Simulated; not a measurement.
Run record: elastic constants by finite strains of HfN (Fm-3m)

Computed with r²SCAN, all-electron LAPW, scalar-relativistic; not a measurement.

The cell comes from a PAW relaxation under the same functional.

Launched as:

```sh
dft run input.yaml --threads 1 --pin off --max-ram 2560MiB --backend cpu --events-out ev --progress --plain --runs-dir out
```

input.yaml:

```yaml
crystal:
  lattice:
    - [0.0, 2.26287429348, 2.26287429348]
    - [2.26287429348, 0.0, 2.26287429348]
    - [2.26287429348, 2.26287429348, 0.0]
  atoms:
    - { symbol: Hf, position: [0.0, 0.0, 0.0] }
    - { symbol: "N", position: [0.5, 0.5, 0.5] }
kpoints:
  mp_grid: { grid: [18, 18, 18] }
scf:
  occupations: { method: fermi_dirac, width: 0.08 }
hamiltonian:
  xc: r2scan
  pseudopotentials: { kind: all_electron, lapw: { basis_error: 0.001 } }
elastic:
  mode: relaxed_ion
  stencil: two_point
  amplitude: 0.003
```

Output:

```
Warning: RAYON_NUM_THREADS=1 ignored (pool sized by the plan → 1); use --threads N
LAPW: plane waves up to 9.792 Å⁻¹, error target 1.0e-3 eV per atom; small_component_spin mean_spin; N in spheres of 0.924 Å, 7 of its electrons in bands, Dirac shells []; Hf in spheres of 1.271 Å, 42 of its electrons in bands, ...
Engine: dft, aarch64-unknown-linux-gnu
Pseudopotentials: kind: all_electron
Pseudopotential: Hf, LAPW, valence charge 42, lapw/all_electron/scalar/gaussian/Hf, Koelling and Harmon's equation, gaussian nucleus
Pseudopotential: N, LAPW, valence charge 7, lapw/all_electron/scalar/gaussian/N, Koelling and Harmon's equation, gaussian nucleus
Functional definition: r2SCAN
  parameter k0 = 0.174
  parameter k1 = 0.065
  parameter a1 = 4.9479
  exchange = r2scan_x(k0 = k0, k1 = k1, a1 = a1)
  correlation = r2scan_c
Crystal: 2 atoms, lattice volume = 23.175 Å³
Basis set: ecut = 365.31569812918246 eV, 339 PW (Γ), exchange–correlation at level 3
Bands: 30, of which v1, the nominal top of the filled ones, is band 25 counted from 1 (24 counted from 0)
Symmetry: 48 space group operations
Space group: Fm-3m (ITA 225), of the structure as read, at distance tolerance 2.9e-5 Å
[... 149 lines left out ...]
  reference stress σ⁰ (GPa):      0.010      0.010      0.010     -0.000      0.000     -0.000
  no Pulay correction (none for the plane-wave cutoff is built on LAPW): the batch's stresses and constants are at fixed plane waves
  C* (energy form; C + prestress term) asymmetry max|C*_kj − C*_jk| = 8.527e-14 GPa — a small one proves nothing (zero by symmetry where the batch's group is 432, −43m or m−3m); a large one is finite-difference/SCF noise where ...
  moduli (Voigt/Reuss/Hill, GPa): K = 281.89/281.89/281.89   G = 171.82/156.13/163.98   E = 412.04   ν = 0.256
  mechanically stable: yes (min eigenvalue of sym C = 126.74 GPa)
  where every solve meets its electron count the energy-path curvature estimates C_jj along a normal strain and C_jj − ¼(σ⁰_aa + σ⁰_bb) along a shear (ab), closely only under elastic.basis: deformed
  strain η (Voigt 11):  stress-route row diagonal C_11 = 601.15 GPa, energy-path curvature d²(F+E_count)/dδ²/Ω₀ = 601.10 GPa
         δ    σ_11 (GPa)             F (eV)   n_scf  n_hpsi   n_pw
    -3.000e-3      -1.8255     -411789.4087071      13  668996    378   relax 0 steps, max|allowed force component| 1.97e-31 eV/Å
     3.000e-3       1.7814     -411789.4087080      13  668888    378   relax 0 steps, max|allowed force component| 2.96e-31 eV/Å
  strain η (Voigt 23):  stress-route row diagonal C_44 = 126.74 GPa, energy-path curvature d²(F+E_count)/dδ²/Ω₀ = 126.72 GPa
         δ    σ_23 (GPa)             F (eV)   n_scf  n_hpsi   n_pw
    -3.000e-3      -0.3802     -411789.4090163      11  1078407    378   relax 0 steps, max|allowed force component| 8.58e-30 eV/Å
     3.000e-3       0.3802     -411789.4090163      10  1000497    378   relax 0 steps, max|allowed force component| 2.25e-29 eV/Å
```

The run converged.

### Strained cells

Elastic constants of a crystal by Kohn-Sham DFT: slopes of the stress over finite engineering strains of the given cell, Voigt indices, Cartesian axes as in the input; stress of each strained cell less that at rest, tension positive.

| strain component | strain | stress xx (GPa) | stress yy (GPa) | stress zz (GPa) | stress yz (GPa) | stress xz (GPa) | stress xy (GPa) | relaxation steps |
| --- | --- | --- | --- | --- | --- | --- | --- | --- |
| xx | -0.003 | -1.835 | -0.3694 | -0.3694 | 0 | 0 | 0 | 0 |
| xx | 0.003 | 1.772 | 0.3642 | 0.3642 | 0 | 0 | 0 | 0 |
| yz | -0.003 | 0.0002 | -0.0014 | -0.0014 | -0.3802 | 0 | 0 | 0 |
| yz | 0.003 | 0.0003 | -0.0014 | -0.0014 | 0.3802 | 0 | 0 | 0 |

Elastic constants:

```
Pressure at rest         : -0.01 GPa
Least elastic eigenvalue : 126.7 GPa
Elastically stable       : yes
```

| index | elastic (GPa) |
| --- | --- |
| 11 | 601.1 |
| 12 | 122.3 |
| 44 | 126.7 |

### Elastic moduli

Hill averages of a grain aggregate, Debye temperature from the mean sound speed over directions.

```json
{
 "Bulk modulus": "281.9 GPa",
 "Shear modulus": "164 GPa",
 "Young modulus": "412 GPa",
 "Poisson ratio": "0.2564",
 "Bulk over shear modulus": "1.719",
 "Elastic anisotropy index": "0.5023",
 "Least young modulus": "330.7 GPa",
 "Largest young modulus": "559.8 GPa",
 "Longitudinal sound speed": "6024 m/s",
 "Transverse sound speed": "3448 m/s",
 "Elastic debye temperature": "499.2 K",
 "Linear compressibility (x, y, z)": "1.183, 1.183, 1.183 1/TPa",
 "Zener ratio": "0.5293",
 "Cauchy pressure": "-4.47 GPa"
}
```

Keep in mind: responses of metals move with mesh and smearing; no spin-orbit coupling on heavy atoms.

It took 14 min on 1 thread of Arm Neoverse V2, with other jobs on the host, peak memory 2.6 GiB.
